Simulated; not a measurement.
# Cu$_{3}$Sn: a fit and a missing row

Cu$_{3}$Sn, Pmmn, a = 4.237 Å, b = 5.444 Å, c = 4.798 Å. The structure is a COD entry; whether it is the stable form wasn't checked. The program: PBEsol, PAW, 420 eV, Γ-centred 8×8×8 mesh on 8 atoms, Gaussian smearing 0.10 eV; no spin polarisation. Shape and atoms are relaxed at each volume; pressure is positive in compression.

```
V (Å³/atom) P (GPa)
     13.005     9.15
     13.420     4.12
     13.835     0.00
     14.250    -3.43
     14.665        ?
```

**Question.** Take V0 = 13.835 Å³/atom, fit the third-order Birch–Murnaghan form to the other rows, and predict the missing pressure.

**Answer.** With the Eulerian strain f = ½[(V0/V)^(2/3) − 1] and y = P/[3f(1 + 2f)^(5/2)], the form is the line y = B0 + 1.5 B0 (B0′ − 4) f. Rows (f, y): 0.02105, 130.7; 0.01026, 127.2; -0.00976, 123.1. Means f = 0.007183, y = 127.00; Σ(Δf)² = 0.0004888, ΣΔfΔy = 0.1180; the slope is their ratio. y = 125.3 + 241.4 f GPa, so B0 = 125.3 GPa and B0′ = 4 + 2 × (241.4)/(3 × 125.3) = 5.28. At V = 14.665, f = -0.01905, y = 120.70 and P = -6.26 GPa. The run gave -6.26 GPa, the same to the digits shown. The form still works here, 33 % of the fitted range beyond its end.

Wall time of the runs with 8 atoms in the input, where recorded: PBEsol cell relaxation, 49 s on 4 threads of AMD EPYC 9B45 (Zen 5); PBEsol fixed-volume relaxation (4 runs), 3.1 to 4.2 min each on 2 threads of Arm Neoverse V2. This isn't a like-for-like benchmark. The hosts were shared, and the program was a development build.
